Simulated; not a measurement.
## Compressing BaFeO2F: a fit and a missing row

BaFeO2F, P4/mmm, a = 3.948 Å, c = 4.229 Å. The structure is a Materials Project entry; whether it is the stable form wasn't checked. The program: r2SCAN, PAW, 500 eV, Γ-centred 10×10×8 mesh on 5 atoms, Gaussian smearing 0.10 eV; collinear spin, largest moment 3.6 μB. Shape and atoms are relaxed at each volume; pressure is positive in compression.

```
V (Å³/atom) P (GPa)
     11.601        ?
     11.997    14.31
     12.392     8.70
     12.788     4.16
     13.183     0.01
     13.579    -3.56
     13.974    -6.63
     14.502    -9.96
```

Question: Take V0 = 13.183 Å³/atom, count pressures from its P0 = 0.01 GPa, fit the third-order Birch–Murnaghan form to the other rows, and predict the missing pressure.

Answer: With the Eulerian strain f = ½[(V0/V)^(2/3) − 1] and y = (P − P0)/[3f(1 + 2f)^(5/2)], the form is the line y = B0 + 1.5 B0 (B0′ − 4) f. Rows (f, y): 0.03243, 125.6; 0.02106, 124.1; 0.01024, 128.4; -0.00977, 128.0; -0.01905, 128.0; -0.03080, 126.5. Means f = 0.0006850, y = 126.77; Σ(Δf)² = 0.003004, ΣΔfΔy = -0.1046; the slope is their ratio. y = 126.8 − 34.82 f GPa, so B0 = 126.8 GPa and B0′ = 4 + 2 × (-34.82)/(3 × 126.8) = 3.82. At V = 11.601, f = 0.04448, y = 125.25 and P = 20.69 GPa. The run gave 20.99 GPa, so the fit is 0.30 GPa too low, 0.97 % of the span of the series, against an rms of 0.08 GPa on the fitted rows. The row lies outside the fitted range. A fourth-order term fitted to the same rows gives P = 20.21 GPa at this row's volume (the line 20.69, the run 20.99), no gain.

The state reached may not be the lowest one. The cell holds one magnetic atom, so it can only be ferromagnetic; an antiferromagnetic order may lie lower.

Wall times with 5 atoms in the input, where recorded: r2SCAN fixed-volume relaxation (7 runs), 60 s to 2.9 min each; r2SCAN cell relaxation, 4.7 min. They ran on 2 threads of Arm Neoverse V1 or virtual AMD Turin (Zen 5). Launch command: `dft run input.yaml --threads 2 --pin off --max-ram 5120MiB --backend cpu --events-out ev --progress --plain --runs-dir out`. This isn't a like-for-like benchmark. The hosts were shared, and the program was a development build.
